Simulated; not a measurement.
The calculation used DFT r2SCAN, scalar-relativistic, plane waves, PAW. All cells share a 500 eV cutoff and Γ-centred k meshes spaced at most 0.3 Å⁻¹ (0.19 for metals, 2π included).

Temperature and zero-point effects are left out. The comparison covers the computed candidates alone. The k mesh leaves about 4 meV/atom of noise in metals. Spin–orbit coupling is left out. No run is spin-polarised.

17 distinct structures were compared, and only named types are asked about.

(1) Which is lower for Hg, the simple hexagonal or the dhcp structure, and by how much?

(2) Which is lower for Hg, the simple cubic or the simple hexagonal structure, and by how much?

(3) Which is lower for Hg, the dhcp or the bcc structure, and by how much?

Results:

(1) The simple hexagonal structure, by 10 meV/atom. It takes 26.3 Å³/atom against 27.8.

(2) The simple hexagonal structure, by 9 meV/atom. It takes 26.3 Å³/atom against 27.4.

(3) The bcc structure, by 8 meV/atom. It takes 27.0 Å³/atom against 27.8.

Run times: 28 of the runs behind this (r2SCAN cell relaxation) took 5.1 s to 18 min of wall time each (median 1.7 min), on 1 to 4 threads of various Arm Neoverse and Intel Xeon processors (where recorded). Some hosts were shared with other jobs. The program was a development build.
